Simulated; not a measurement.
Input and command of a calculation (plane waves; scalar-relativistic PAW potentials unless the input names others):

```yaml
crystal:
  lattice:
    - [3.7488063938, 0.0, 0.0]
    - [0.0, 3.9621114, 0.0]
    - [0.0, 0.0, 6.9305537499]
  atoms:
    - { symbol: Ta, position: [0.5, 0.0, 0.5] }
    - { symbol: Ta, position: [0.0, 0.0, 0.0] }
    - { symbol: O, position: [0.0, 0.0, 0.3200706967] }
    - { symbol: O, position: [0.0, 0.0, 0.6799293033] }
    - { symbol: O, position: [0.5, 0.5, 0.5] }
    - { symbol: O, position: [0.5, 0.0, 0.0] }
    - { symbol: O, position: [0.0, 0.5, 0.0] }
basis:
  ecutwfc: 420
kpoints:
  mp_grid: { grid: [10, 10, 6] }
hamiltonian:
  xc: pbe
scf:
  occupations: { method: fixed }
  max_iter: 50
output:
  forces: true
  eigenvalues: true
  stress: true
```

```bash
dft run input.yaml --threads 2 --pin off --max-ram 5120MiB --backend cpu --events-out ev --progress --plain --runs-dir out
```

Abridged log:
```
Pseudopotentials: kind: paw
Pseudopotential: Ta, paw, valence charge 13, recommended cutoff 420 eV (normal)
Pseudopotential: O, paw, valence charge 6, recommended cutoff 420 eV (normal)
Functional definition: PBE
Crystal: 7 atoms, lattice volume = 102.941 Å³
Basis set: ecut = 420 eV, 2015 PW (Γ), exchange–correlation on 54×54×96 points (8 copies of the dense FFT grid, shifted against one another)
Bands: 35, of which v1, the nominal top of the filled ones, is band 28 counted from 1 (27 counted from 0)
Symmetry: 8 space group operations
Space group: Pmmm (ITA 47), of the structure as read, at distance tolerance 4.7e-5 Å
k-points: 144 of 600
Initial density: superposition of atomic densities (neutral atoms: chi_scale 0, normalization atom), corrected by the library's trained network
Initial wavefunctions: pseudopotential atomic-orbital guess
Functional: x = pbe(κ = 0.804, μ = 0.21951497), c = pbe(β = 0.06672455)
SCF iter   1: F=—  HF=-22706.526619 eV  |F-HF|=—  |Δ(HF+E_count)|=         —  Δρ=6.98e-3  dr2=7.74e-2  ethr=1.77e-3  ⟨swp⟩=4.5  Hψ=18548  notcnv=0  defer=625
SCF iter   2: F=—  HF=-22706.513644 eV  |F-HF|=—  |Δ(HF+E_count)|=   1.30e-2  Δρ=3.98e-3  dr2=1.88e-2  ethr=1.38e-4  ⟨swp⟩=2.3  Hψ=8214  notcnv=0  defer=704
SCF iter   3: F=—  HF=-22706.510972 eV  |F-HF|=—  |Δ(HF+E_count)|=   2.67e-3  Δρ=2.09e-3  dr2=7.36e-3  ethr=3.36e-5  ⟨swp⟩=2.0  Hψ=7030  notcnv=0  defer=574
automatic band count: iteration 3 solves 34 bands in place of 35: the levels show a gap, and the empty bands left out lie too high to hold charge; the band table lists the bands solved (type scf.n_extra_bands for more)
SCF iter   4: F=—  HF=-22706.509756 eV  |F-HF|=—  |Δ(HF+E_count)|=   1.22e-3  Δρ=6.47e-4  dr2=6.97e-4  ethr=1.31e-5  ⟨swp⟩=3.0  Hψ=7280  notcnv=0  defer=576
SCF iter   5: F=—  HF=-22706.509762 eV  |F-HF|=—  |Δ(HF+E_count)|=   6.37e-6  Δρ=5.37e-4  dr2=2.63e-4  ethr=1.25e-6  ⟨swp⟩=2.0  Hψ=7572  notcnv=0  defer=564
SCF iter   6: F=—  HF=-22706.509739 eV  |F-HF|=—  |Δ(HF+E_count)|=   2.34e-5  Δρ=1.29e-4  dr2=1.88e-5  ethr=4.70e-7  ⟨swp⟩=2.0  Hψ=7302  notcnv=0  defer=183
SCF iter   7: F=—  HF=-22706.508708 eV  |F-HF|=—  |Δ(HF+E_count)|=   1.03e-3  Δρ=6.85e-5  dr2=4.04e-6  ethr=3.37e-8  ⟨swp⟩=2.0  Hψ=8395  notcnv=0  defer=150
SCF iter   8: F=—  HF=-22706.508708 eV  |F-HF|=—  |Δ(HF+E_count)|=   1.45e-7  Δρ=2.83e-5  dr2=6.74e-7  ethr=7.22e-9  ⟨swp⟩=2.0  Hψ=7075  notcnv=0  defer=150
SCF iter   9: F=-22706.508708 eV  HF=-22706.508708 eV  |F-HF|=6.74e-8  |Δ(HF+E_count)|=   3.38e-7  Δρ=6.31e-6  dr2=4.60e-8  ethr=1.79e-10  ⟨swp⟩=7.9  Hψ=23160  notcnv=0
SCF 1 converged in 9 iterations: F = -22706.508708 eV  dr2 = 4.60e-8
SCF converged after 9 iterations
Free energy (F): -22706.508708 eV
Harris-Foulkes:  -22706.508708 eV  (|F-HF|=6.74e-8)
Internal energy: -22706.508708 eV  (E = F + TS)
E sigma→0 (E₀):  -22706.508708 eV
Fermi energy:    7.161635 eV
--- Forces (eV/Å), atoms counted from 1 ---
  atom   1  Ta     0.00000000     0.00000000     0.00000000
  atom   2  Ta     0.00000000     0.00000000     0.00000000
  atom   3  O      0.00000000     0.00000000     0.00035969
  atom   4  O      0.00000000     0.00000000    -0.00035969
  atom   5  O      0.00000000     0.00000000     0.00000000
  atom   6  O      0.00000000     0.00000000     0.00000000
  atom   7  O      0.00000000     0.00000000     0.00000000
--- Stress (GPa, compression-positive) ---
      -14.479012       0.000000       0.000000
        0.000000     -14.502228       0.000000
        0.000000       0.000000     -14.485124
  P = ⅓ Tr σ = -14.4888 GPa (-144.888 kbar)
```

One setting here is unusual or wrong in general: fixed occupations typed without regard to the gap (scf.occupations: {"method": "gaussian", "width": 0.02} → {"method": "fixed"}). For this cell it did little harm to the result: the run converged in 9 SCF iterations with an energy at zero smearing within 0.01 meV/atom of the reference's, pressure -14.49 GPa, largest force 0.000 eV/Å, gap on the mesh 0.37 eV. A reference run on usual settings, whose relaxation ended at this geometry, converged, and the end of its own relaxation has pressure -14.49 GPa, largest force 0.000 eV/Å, gap on the mesh 0.37 eV (its cell was held, or driven to that pressure on purpose).

It took 13 s on 2 threads of Arm Neoverse V2, with other jobs on the host, peak memory 0.6 GiB.